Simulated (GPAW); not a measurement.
# CdS (Greenockite) (P6_3mc) in GPAW: further runs

Aim: see how the results for CdS (Greenockite) move with the level of theory and the settings. Levels: SCAN+D3, revTPSS, revPBE. Tasks: relaxation of cell and atoms.

All numbers are computed with GPAW 26.7.0; they aren't measurements. Logs are shortened: lines on timing, memory, paths and dates and some standing lists are left out, and cuts for length are marked. The log counts tension as positive stress, the text compression.

**1. Starting point**

It takes space group P6_3mc (No. 186, hexagonal). Conventional cell: a = 4.150 Å, b = 4.150 Å, c = 6.737 Å, α = 90.00°, β = 90.00°, γ = 120.00°. Around Cd (site symmetry 3m) lie 4 S at 2.53 to 2.54 Å. Around S (site symmetry 3m) lie 4 Cd at 2.53 to 2.54 Å.

**2. Relaxation of cell and atoms, SCAN+D3**

File run.py:

```python
from ase.calculators.mixing import SumCalculator
from ase.filters import FrechetCellFilter
from ase.io import write
from ase.optimize import LBFGS
from ase.spacegroup import crystal
from dftd3.ase import DFTD3
from gpaw import GPAW, PW

# Cd 2b
# S 2b
atoms = crystal(['Cd', 'S'],
                basis=[[0.6666666667, 0.3333333333, 0.5],
                       [0.6666666667, 0.3333333333, 0.875]],
                spacegroup=186, setting=1,  # P6_3mc
                cellpar=[4.15, 4.15, 6.737, 90.0, 90.0, 120.0],
                primitive_cell=True)

calc = GPAW(mode=PW(600),
            xc='MGGA_X_SCAN+MGGA_C_SCAN',
            kpts={'size': (5, 5, 3), 'gamma': True},
            occupations={'name': 'fermi-dirac', 'width': 0.05},
            nbands=31,
            convergence={'density': 1e-05, 'energy': 1e-05},
            maxiter=150,
            txt='gpaw.txt')
atoms.calc = SumCalculator([calc, DFTD3(method='scan', damping='d3zero')])
opt = LBFGS(FrechetCellFilter(atoms), trajectory='relax.traj', logfile='-')
done = opt.run(fmax=0.02, steps=40)
calc.write('gs.gpw')
write('result.traj', atoms)
print('Converged:', done)
print('Cell:', atoms.cell.cellpar().round(4))
print('Volume:', round(atoms.get_volume(), 4))
print(atoms.get_scaled_positions().round(5))
```

Potentials or basis: GPAW PAW data sets (gpaw-data 1.2.1), pw.

Launch:

```bash
OMP_NUM_THREADS=1 python run.py
```

gpaw.txt:

```text
__  _  _
 | _ |_)|_||  |
 |__||  | ||/\| - 26.7.0

Input parameters:
  mode=PW(ecut=600.0),
  convergence={'density': 1e-05, 'energy': 1e-05},
  kpts=MonkhorstPack(size=(5, 5, 3), gamma=True),
  maxiter=150,
  nbands=31,
  occupations=Occupations(name='fermi-dirac', width=0.05),
  xc=XC(name='MGGA_X_SCAN+MGGA_C_SCAN')

Diagonalizing LCAO Hamiltonian
Converting LCAO to pw mode

            S

            Cd
        S

        Cd

Atoms  # Å, Bohr magnetons
|   | symbol |         x |        y |        z |    initial magnetic moments |
|---|--------|-----------|----------|----------|-----------------------------|
| 0 |     Cd |  2.075000 | 1.198002 | 3.368500 | ( 0.0000,  0.0000,  0.0000) |
| 1 |     Cd | -0.000000 | 2.396004 | 0.000000 | ( 0.0000,  0.0000,  0.0000) |
| 2 |      S |  2.075000 | 1.198002 | 5.894875 | ( 0.0000,  0.0000,  0.0000) |
| 3 |      S | -0.000000 | 2.396004 | 2.526375 | ( 0.0000,  0.0000,  0.0000) |

Unit cell  # Å
| periodic |         x |        y |        z |  lengths |     angles |
|----------|-----------|----------|----------|----------|------------|
|      yes |  4.150000 | 0.000000 | 0.000000 | 4.150000 |  90.000000 |
|      yes | -2.075000 | 3.594005 | 0.000000 | 4.150000 |  90.000000 |
|      yes |  0.000000 | 0.000000 | 6.737000 | 6.737000 | 120.000000 |

Number of symmetries: 6
Symmetry operations  # r_c * U_cc + t_c -> r_c
|   | kind |            matrix            |
|---|------|------------------------------|
| 0 |  σ   |  1, 1, 0,  0,-1, 0,  0, 0, 1 |
| 1 |  E   |  1, 0, 0,  0, 1, 0,  0, 0, 1 |
| 2 |  C3  |  0, 1, 0, -1,-1, 0,  0, 0, 1 |
| 3 |  σ   |  0,-1, 0, -1, 0, 0,  0, 0, 1 |
| 4 |  σ   | -1, 0, 0,  1, 1, 0,  0, 0, 1 |
| 5 |  C3  | -1,-1, 0,  1, 0, 0,  0, 0, 1 |

BZ-sampling:
  Number of BZ points: 75
  Number of IBZ points: 12
[... 168 lines left out ...]
|         12 |        -1.258 |     2.000 |
|         13 |         2.384 |     2.000 |
|         14 |         2.384 |     2.000 |
|         15 |         3.122 |     2.000 |
[... 8 lines left out ...]
|         24 |        11.216 |     0.000 |
|         25 |        11.217 |     0.000 |
|        ... |               |           |
|         30 |        15.586 |     0.000 |

Gap: 1.541 eV
Transition (v -> c):
  (s=0, k=0, n=17, [0.00, 0.00, 0.00]) -> (s=0, k=0, n=18, [0.00, 0.00, 0.00])
No difference between direct/indirect transitions

Stress tensor  # eV/Ang^3
|        x |        y |         z |
|----------|----------|-----------|
| 0.001159 | 0.000000 |  0.000000 |
| 0.000000 | 0.001159 |  0.000000 |
| 0.000000 | 0.000000 | -0.002446 |

Forces  # eV/Ang
|        x |        y |        z |
|----------|----------|----------|
| -0.00000 |  0.00000 | -0.06097 |  # Cd   0
| -0.00000 |  0.00000 | -0.06058 |  # Cd   1
|  0.00000 |  0.00000 |  0.07752 |  # S    2
|  0.00000 | -0.00000 |  0.07761 |  # S    3

Interpolating wave functions to new cell

            S

            Cd
        S

        Cd

Atoms  # Å, Bohr magnetons
|   | symbol |         x |        y |         z |    initial magnetic moments |
|---|--------|-----------|----------|-----------|-----------------------------|
| 0 |     Cd |  2.074259 | 1.197574 |  3.367392 | ( 0.0000,  0.0000,  0.0000) |
| 1 |     Cd | -0.000000 | 2.395147 | -0.000926 | ( 0.0000,  0.0000,  0.0000) |
| 2 |      S |  2.074259 | 1.197574 |  5.895735 | ( 0.0000,  0.0000,  0.0000) |
| 3 |      S | -0.000000 | 2.395147 |  2.527412 | ( 0.0000,  0.0000,  0.0000) |
[... 193 lines left out ...]
|         12 |        -1.250 |     2.000 |
|         13 |         2.394 |     2.000 |
|         14 |         2.394 |     2.000 |
|         15 |         3.131 |     2.000 |
[... 8 lines left out ...]
|         24 |        11.224 |     0.000 |
|         25 |        11.224 |     0.000 |
|        ... |               |           |
|         30 |        15.204 |     0.000 |

Gap: 1.543 eV
Transition (v -> c):
  (s=0, k=0, n=17, [0.00, 0.00, 0.00]) -> (s=0, k=0, n=18, [0.00, 0.00, 0.00])
No difference between direct/indirect transitions

Stress tensor  # eV/Ang^3
|        x |        y |         z |
|----------|----------|-----------|
| 0.000650 | 0.000000 |  0.000000 |
| 0.000000 | 0.000650 |  0.000000 |
| 0.000000 | 0.000000 | -0.002284 |

Forces  # eV/Ang
|        x |       y |        z |
|----------|---------|----------|
|  0.00000 | 0.00000 | -0.04813 |  # Cd   0
| -0.00000 | 0.00000 | -0.04817 |  # Cd   1
|  0.00000 | 0.00000 |  0.06459 |  # S    2
| -0.00000 | 0.00000 |  0.06457 |  # S    3

Interpolating wave functions to new cell

            S

            Cd
        S

        Cd

Atoms  # Å, Bohr magnetons
|   | symbol |         x |        y |         z |    initial magnetic moments |
|---|--------|-----------|----------|-----------|-----------------------------|
| 0 |     Cd |  2.069840 | 1.195023 |  3.360731 | ( 0.0000,  0.0000,  0.0000) |
| 1 |     Cd | -0.000000 | 2.390045 | -0.006046 | ( 0.0000,  0.0000,  0.0000) |
| 2 |      S |  2.069840 | 1.195023 |  5.899754 | ( 0.0000,  0.0000,  0.0000) |
| 3 |      S | -0.000000 | 2.390045 |  2.532973 | ( 0.0000,  0.0000,  0.0000) |
[... 211 lines left out ...]
Gap: 1.555 eV
Transition (v -> c):
  (s=0, k=0, n=17, [0.00, 0.00, 0.00]) -> (s=0, k=0, n=18, [0.00, 0.00, 0.00])
No difference between direct/indirect transitions

Stress tensor  # eV/Ang^3
|         x |         y |         z |
|-----------|-----------|-----------|
| -0.002455 | -0.000000 | -0.000000 |
| -0.000000 | -0.002455 |  0.000000 |
|  0.000000 |  0.000000 | -0.001604 |

Forces  # eV/Ang
|        x |        y |        z |
|----------|----------|----------|
|  0.00000 |  0.00000 |  0.02189 |  # Cd   0
| -0.00000 | -0.00000 |  0.02176 |  # Cd   1
|  0.00000 |  0.00000 | -0.00754 |  # S    2
|  0.00000 | -0.00000 | -0.00737 |  # S    3

Interpolating wave functions to new cell

            S

            Cd
        S

        Cd

Atoms  # Å, Bohr magnetons
|   | symbol |         x |        y |         z |    initial magnetic moments |
|---|--------|-----------|----------|-----------|-----------------------------|
| 0 |     Cd |  2.069687 | 1.194934 |  3.360423 | ( 0.0000,  0.0000,  0.0000) |
| 1 |     Cd | -0.000000 | 2.389868 | -0.005889 | ( 0.0000,  0.0000,  0.0000) |
| 2 |      S |  2.069687 | 1.194934 |  5.899011 | ( 0.0000,  0.0000,  0.0000) |
| 3 |      S | -0.000000 | 2.389868 |  2.532699 | ( 0.0000,  0.0000,  0.0000) |
[... 211 lines left out ...]
Gap: 1.556 eV
Transition (v -> c):
  (s=0, k=0, n=17, [0.00, 0.00, 0.00]) -> (s=0, k=0, n=18, [0.00, 0.00, 0.00])
No difference between direct/indirect transitions

Stress tensor  # eV/Ang^3
|         x |         y |         z |
|-----------|-----------|-----------|
| -0.002548 | -0.000000 |  0.000000 |
| -0.000000 | -0.002548 | -0.000000 |
|  0.000000 | -0.000000 | -0.001757 |

Forces  # eV/Ang
|       x |        y |        z |
|---------|----------|----------|
| 0.00000 |  0.00000 |  0.02117 |  # Cd   0
| 0.00000 |  0.00000 |  0.02110 |  # Cd   1
| 0.00000 | -0.00000 | -0.00661 |  # S    2
| 0.00000 | -0.00000 | -0.00654 |  # S    3

Interpolating wave functions to new cell

            S

            Cd
        S

        Cd

Atoms  # Å, Bohr magnetons
|   | symbol |         x |        y |         z |    initial magnetic moments |
|---|--------|-----------|----------|-----------|-----------------------------|
| 0 |     Cd |  2.068728 | 1.194381 |  3.358326 | ( 0.0000,  0.0000,  0.0000) |
| 1 |     Cd | -0.000000 | 2.388762 | -0.004095 | ( 0.0000,  0.0000,  0.0000) |
| 2 |      S |  2.068728 | 1.194381 |  5.892485 | ( 0.0000,  0.0000,  0.0000) |
| 3 |      S | -0.000000 | 2.388762 |  2.530083 | ( 0.0000,  0.0000,  0.0000) |
[... 210 lines left out ...]
Gap: 1.561 eV
Transition (v -> c):
  (s=0, k=0, n=17, [0.00, 0.00, 0.00]) -> (s=0, k=0, n=18, [0.00, 0.00, 0.00])
No difference between direct/indirect transitions

Stress tensor  # eV/Ang^3
|         x |         y |         z |
|-----------|-----------|-----------|
| -0.003104 | -0.000000 |  0.000000 |
| -0.000000 | -0.003104 |  0.000000 |
|  0.000000 |  0.000000 | -0.003112 |

Forces  # eV/Ang
|        x |        y |       z |
|----------|----------|---------|
| -0.00000 |  0.00000 | 0.00967 |  # Cd   0
|  0.00000 | -0.00000 | 0.00986 |  # Cd   1
| -0.00000 |  0.00000 | 0.00611 |  # S    2
|  0.00000 | -0.00000 | 0.00581 |  # S    3

# Writing to gs.gpw (mode='')
```

Wall time 7.2 min (1 thread of Intel Xeon Platinum 8259CL at 2.50GHz (Skylake/Cascade Lake), shared host); peak memory 0.84 GiB.

What came out:

| Quantity | Value |
| --- | --- |
| Free energy | -73.6048 eV |
| Relaxed volume | 24.92 Å³/atom |
| Relaxed cell | a = 4.137 Å, b = 4.137 Å, c = 6.725 Å, α = 90.00°, β = 90.00°, γ = 120.00° |
| Space group after relaxing (to 0.05 Å) | P6_3mc (No. 186) |
| Energy gained by relaxing | 0.5 meV/atom |
| Ionic steps | 5 |
| Pressure after relaxing | 0.0 GPa |
| Largest force after relaxing | 0.011 eV/Å |
| Band gap on the k mesh | 1.56 eV, direct |
| Dispersion energy per atom | -0.080 eV |

Forces in eV/Å, atoms in the order of the input:
```
Cd  0.000 0.000 0.005
Cd  0.000 0.000 0.005
S   0.000 0.000 0.011
S   0.000 0.000 0.010
```

Step by step:
| step | energy change (eV) | largest force (eV/Å) | pressure (GPa) | volume (Å³) |
| --- | --- | --- | --- | --- |
| 1 | 0.0000 | 0.0818 | -0.46 | 100.48 |
| 2 | -0.0005 | 0.0689 | -0.41 | 100.41 |
| 3 | -0.0019 | 0.0174 | -0.12 | 99.93 |
| 4 | -0.0019 | 0.0167 | -0.10 | 99.90 |
| 5 | -0.0020 | 0.0107 | 0.02 | 99.70 |

Final structure:
```
CELL_PARAMETERS angstrom
4.13746 0.00000 0.00000
-2.06873 3.58314 0.00000
0.00000 0.00000 6.72483
ATOMIC_POSITIONS crystal
Cd 0.66667 0.33333 0.49939
Cd 0.33333 0.66667 0.99939
S 0.66667 0.33333 0.87623
S 0.33333 0.66667 0.37623
```

Levels at points of the mesh, in eV from the valence-band top:
| k point | band 16 | band 17 | band 18 | band 19 | band 20 | band 21 |
| --- | --- | --- | --- | --- | --- | --- |
| (0.00, 0.00, 0.00) | -0.05 | 0.00 | 0.00 | 1.56 | 3.16 | 6.90 |

Caveat: the real-space grid changes only in steps as the cell moves; the PAW data sets were made with another functional, which shifts forces and pressure a little.

**3. Relaxation of cell and atoms, revTPSS, target pressure 2 GPa, at which the enthalpy is minimised**

File run.py:

```python
from ase.filters import FrechetCellFilter
from ase.io import read, write
from ase.optimize import LBFGS
from ase.units import GPa
from gpaw import GPAW, PW

atoms = read('CdS.cif')

calc = GPAW(mode=PW(600),
            xc='MGGA_X_REVTPSS+MGGA_C_REVTPSS',
            kpts={'size': (5, 5, 3), 'gamma': True},
            occupations={'name': 'fermi-dirac', 'width': 0.05},
            nbands=31,
            convergence={'density': 1e-06, 'energy': 1e-06, 'eigenstates': 1e-10},
            eigensolver='davidson',
            maxiter=150,
            txt='gpaw.txt')
atoms.calc = calc
opt = LBFGS(FrechetCellFilter(atoms, scalar_pressure=2 * GPa), trajectory='relax.traj', logfile='-')
done = opt.run(fmax=0.05, steps=60)
calc.write('gs.gpw')
write('result.traj', atoms)
print('Converged:', done)
print('Cell:', atoms.cell.cellpar().round(4))
print('Volume:', round(atoms.get_volume(), 4))
print(atoms.get_scaled_positions().round(5))
```

File CdS.cif:

```cif
data_CdS
_cell_length_a 4.15000000
_cell_length_b 4.15000000
_cell_length_c 6.73700000
_cell_angle_alpha 90.00000000
_cell_angle_beta 90.00000000
_cell_angle_gamma 120.00000000
_space_group_name_H-M_alt 'P6_3mc'
_space_group_name_Hall 'P 6c -2c'
_space_group_IT_number 186
loop_
_space_group_symop_operation_xyz
'x,y,z'
'x-y,x,z+1/2'
'-y,x-y,z'
'-x,-y,z+1/2'
'-x+y,-x,z'
'y,-x+y,z+1/2'
'y,x,z+1/2'
'x,x-y,z'
'x-y,-y,z+1/2'
'-y,-x,z'
'-x,-x+y,z+1/2'
'-x+y,y,z'
loop_
_atom_site_label
_atom_site_type_symbol
_atom_site_symmetry_multiplicity
_atom_site_Wyckoff_symbol
_atom_site_fract_x
_atom_site_fract_y
_atom_site_fract_z
_atom_site_occupancy
Cd1 Cd 2 b 0.6666666667 0.3333333333 0.5000000000 1
S1 S 2 b 0.6666666667 0.3333333333 0.8750000000 1
```

Potentials or basis: GPAW PAW data sets (gpaw-data 1.2.1), pw.

Launch:

```bash
OMP_NUM_THREADS=1 python run.py
```

Wall time 4.2 min (1 thread of Intel Xeon 6975P-C (Granite Rapids), shared host); peak memory 0.8 GiB.

The run converged. Its results:

* Free energy: 24.4784 eV
* Relaxed volume: 24.66 Å³/atom
* Relaxed cell: a = 4.124 Å, b = 4.124 Å, c = 6.697 Å, α = 90.00°, β = 90.00°, γ = 120.00°
* Space group after relaxing (to 0.05 Å): P6_3mc (No. 186)
* Energy change on relaxing (the enthalpy is what falls): +3.9 meV/atom
* Ionic steps: 5
* Pressure after relaxing: 2.0 GPa
* Largest force after relaxing: 0.007 eV/Å
* Band gap on the k mesh: 1.35 eV, direct

Forces on the atoms (eV/Å):
```
Cd   0.000  0.000 -0.007
Cd   0.000  0.000 -0.007
S    0.000  0.000  0.006
S    0.000  0.000  0.007
```

Stress tensor (GPa, compression positive):
```
2.02 0.00 0.00
0.00 2.02 0.00
0.00 0.00 1.91
```

The path:
```
step  energy change (eV)  largest force (eV/Å)  pressure (GPa)  volume (Å³)
   1              0.0000                0.0718            0.80       100.48
   2              0.0008                0.0601            0.92       100.28
   3              0.0146                0.0261            1.92        98.72
   4              0.0145                0.0196            1.92        98.73
   5              0.0156                0.0066            1.98        98.63
```

Final structure:
```
Cd S
1.0
     4.12385    0.00000    0.00000
    -2.06192    3.57136    0.00000
     0.00000    0.00000    6.69662
Cd S
2 2
Cartesian
  2.0619 1.1905 3.3419
  0.0000 2.3809 -0.0064
  2.0619 1.1905 5.8659
  0.0000 2.3809 2.5176
```

Levels at points of the mesh, in eV from the valence-band top:
```tsv
k point	band 16	band 17	band 18	band 19	band 20	band 21
(0.00, 0.00, 0.00)	-0.04	0.00	0.00	1.35	2.93	6.63
```

Caveat: the real-space grid changes only in steps as the cell moves; the PAW data sets were made with another functional, which shifts forces and pressure a little.

**4. Relaxation of cell and atoms, revPBE**

File run.py:

```python
from ase.filters import FrechetCellFilter
from ase.io import read, write
from ase.optimize import LBFGS
from gpaw import GPAW, PW

atoms = read('CdS.cif')

calc = GPAW(mode=PW(600),
            xc='revPBE',
            kpts={'size': (5, 5, 3), 'gamma': True},
            occupations={'name': 'fermi-dirac', 'width': 0.05},
            nbands=31,
            convergence={'density': 1e-06, 'energy': 1e-06, 'eigenstates': 1e-10},
            maxiter=150,
            txt='gpaw.txt')
atoms.calc = calc
opt = LBFGS(FrechetCellFilter(atoms), trajectory='relax.traj', logfile='-')
done = opt.run(fmax=0.02, steps=100)
calc.write('gs.gpw')
write('result.traj', atoms)
print('Converged:', done)
print('Cell:', atoms.cell.cellpar().round(4))
print('Volume:', round(atoms.get_volume(), 4))
print(atoms.get_scaled_positions().round(5))
```

CdS.cif is that of step 3.

Potentials or basis: the program's PAW data sets (release 1.2.1) made for this functional, pw.

Launch:

```bash
OMP_NUM_THREADS=1 python run.py
```

Run time: 80 s. Hardware: 1 thread of Intel Xeon 6975P-C (Granite Rapids), shared host; peak memory 0.23 GiB.

The run converged. Its results:

```yaml
Free_energy: -11.5648 eV
Relaxed_volume: 26.72 Å³/atom
Relaxed_cell: a = 4.233 Å, b = 4.233 Å, c = 6.888 Å, α = 90.00°, β = 90.00°, γ = 120.00°
Space_group_after_relaxing_to_0.05_Å: P6_3mc (No. 186)
Energy_gained_by_relaxing: 16.8 meV/atom
Ionic_steps: 6
Pressure_after_relaxing: 0.0 GPa
Largest_force_after_relaxing: 0.010 eV/Å
Band_gap_on_the_k_mesh: 1.17 eV, direct
```

Forces on the atoms (eV/Å):
```
Cd   0.000  0.000  0.010
Cd   0.000  0.000  0.010
S    0.000  0.000 -0.010
S    0.000  0.000 -0.010
```

Stress tensor (GPa, compression positive):
```
-0.01  0.00  0.00
 0.00 -0.01  0.00
 0.00  0.00 -0.10
```

The path:
```tsv
step	energy change (eV)	largest force (eV/Å)	pressure (GPa)	volume (Å³)
1	0.0000	0.0664	3.46	100.48
2	-0.0124	0.0531	3.09	101.07
3	-0.0663	0.0269	0.27	106.24
4	-0.0668	0.0275	0.05	106.71
5	-0.0669	0.0235	0.01	106.80
6	-0.0671	0.0102	-0.04	106.90
```

Final structure:
```
CELL_PARAMETERS angstrom
4.23318 0.00000 0.00000
-2.11659 3.66604 0.00000
0.00000 0.00000 6.88810
ATOMIC_POSITIONS crystal
Cd 0.66667 0.33333 0.49903
Cd 0.33333 0.66667 0.99903
S 0.66667 0.33333 0.87597
S 0.33333 0.66667 0.37597
```

Levels at points of the mesh, in eV from the valence-band top:
```csv
k point,band 15,band 16,band 17,band 18,band 19,band 20,band 21,band 22
"(0.00, 0.00, 0.00)",-0.66,-0.03,0.00,0.00,1.17,2.78,6.50,6.50
```

Caveat: the real-space grid changes only in steps as the cell moves.

**5. The runs side by side**

| level | potentials or basis | cell | fmax | max steps | eigensolver | target pressure | gap on the mesh (eV) | pressure (GPa) | relaxed volume (Å³/atom) | largest force (eV/Å) |
| --- | --- | --- | --- | --- | --- | --- | --- | --- | --- | --- |
| SCAN+D3 | GPAW PAW data sets (gpaw-data 1.2.1), pw | relaxed | 0.02 eV/Å | 40 | - | - | 1.56 | 0.0 | 24.92 | 0.01 |
| revTPSS | GPAW PAW data sets (gpaw-data 1.2.1), pw | relaxed to 2 GPa | 0.05 eV/Å | 60 | davidson | 2 GPa | 1.35 | 2.0 | - | 0.01 |
| revPBE | the program's PAW data sets (release 1.2.1) made for this functional, pw | relaxed | 0.02 eV/Å | 100 | - | - | 1.17 | 0.0 | 26.72 | 0.01 |

Alike in all rows: task relaxation of cell and atoms; no spin polarisation; k mesh 5 × 5 × 3; cutoff (eV) 600; smearing fermi-dirac 0.05 eV.

Caveats: the real-space grid changes only in steps as the cell moves; the PAW data sets were made with another functional, which shifts forces and pressure a little (some runs).

Total energies depend on the potentials used, so only differences within one code and one set of settings carry meaning.
